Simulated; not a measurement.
**Mg2SiS4, one structure, two calculations**

Cell: a computed structure from the Materials Project (it need not be an observed phase).

Space group Pnma (No. 62); a = 12.7074, b = 7.4328, c = 5.9278 Å.

```csv
site,Wyckoff,site symmetry,x,y,z
Mg1,4a,-1,0.0000,0.5000,0.0000
Mg5,4c,.m.,0.7685,0.7500,0.4922
Si,4c,.m.,0.5894,0.7500,0.9061
S13,4c,.m.,0.5923,0.7500,0.2608
S17,4c,.m.,0.4349,0.7500,0.7616
S21,8d,1,0.6661,0.5244,0.7537
```

One atom of each set is listed.

First run. Method: Kohn–Sham DFT, PBE, plane waves and PAW, scalar-relativistic, 420 eV cutoff, Γ-centred 3×4×5 k-points, Fermi–Dirac smearing 0.02 eV.

| site | V_zz (10²¹ V/m²) | η |
| --- | --- | --- |
| Mg1 | -0.52 | 0.97 |
| Mg5 | 0.29 | 0.20 |
| Si | -0.75 | 0.29 |
| S13 | 11.97 | 0.19 |
| S17 | 10.32 | 0.44 |
| S21 | 10.25 | 0.25 |

Second run. The same atoms and settings, except that the functional is r2SCAN and the cutoff is 500 eV.

Q: Given the first result, estimate the second.

A: 

| site | V_zz | η | change of V_zz |
| --- | --- | --- | --- |
| Mg1 | 0.50 | 0.96 | – |
| Mg5 | 0.29 | 0.25 | 0.00 |
| Si | -0.79 | 0.31 | -0.04 |
| S13 | 11.87 | 0.18 | -0.10 |
| S17 | 10.50 | 0.39 | +0.18 |
| S21 | 10.44 | 0.21 | +0.19 |

The largest change of V_zz along a kept axis is on S21, from 10.25 to 10.44. In per cent, |V_zz| changes by +4 on Si, -1 to +2 on S (all sites that start above 0.5, bar those whose gradient vanishes or changes sign or whose main axis turns by over 40°). On Mg1 the largest principal value lies along another axis in the second run, so the two V_zz can't be compared directly.

Timing: of two timed runs behind this (inputs of 28 atoms), the shorter needed 2.3 min of wall time and the longer 4.2 min, on one thread of Intel Xeon Platinum 8259CL (Skylake/Cascade Lake). Launch command: `dft run input.yaml --threads 1 --pin off --max-ram 2560MiB --backend cpu --events-out ev --progress --plain --runs-dir out`. The hosts were shared with other jobs. The program was a development build.
